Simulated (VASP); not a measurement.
Input of a VASP 6.6.1 run:

File INCAR:

```
SYSTEM = IrO2
PREC = Accurate
ENCUT = 520
EDIFF = 1E-6
ISMEAR = 0
SIGMA = 0.02
LREAL = .False.
LASPH = .True.
NELM = 100
ALGO = Normal
ISIF = 2
LWAVE = .False.
LCHARG = .False.
GGA = PE
LOPTICS = .True.
NBANDS = 53
NEDOS = 2000
CSHIFT = 0.1
```

The input KPOINTS:

```
regular mesh
0
Gamma
  10 10 10
  0 0 0
```

The input POSCAR:

```
IrO2
1.0
   -1.9626240000      1.9626240000      4.8902920000
    1.9626240000     -1.9626240000      4.8902920000
    1.9626240000      1.9626240000     -4.8902920000
Ir O
2 4
Direct
    0.7500000000      0.2500000000      0.5000000000
    0.0000000000      0.0000000000      0.0000000000
    0.7903960000      0.7903960000      0.0000000000
    0.5403960000      0.0403960000      0.5000000000
    0.2096040000      0.2096040000      0.0000000000
    0.9596040000      0.4596040000      0.5000000000
```

Potentials or basis: VASP PAW PBE potentials, release 64 (Ir, O).

Launch:

```console
$ cat potpaw_PBE.64/Ir/POTCAR potpaw_PBE.64/O/POTCAR > POTCAR
$ mpirun -np 1 vasp_std > vasp.out
```

Predict the pressure.

-0.6 GPa.

Predict the band gap on the k mesh.

none (metal or under the smearing width).

Stress tensor (GPa, compression positive):
```
-0.18  0.00  0.00
 0.00 -0.18  0.00
 0.00  0.00 -1.37
```

 The run has no spin-orbit coupling, so splittings on Ir are missing.

Time and hardware: the VASP run behind this (6 atoms in its input) took 9.7 min on one MPI rank of Intel Xeon Platinum 8488C (Sapphire Rapids). The host was shared with other jobs.
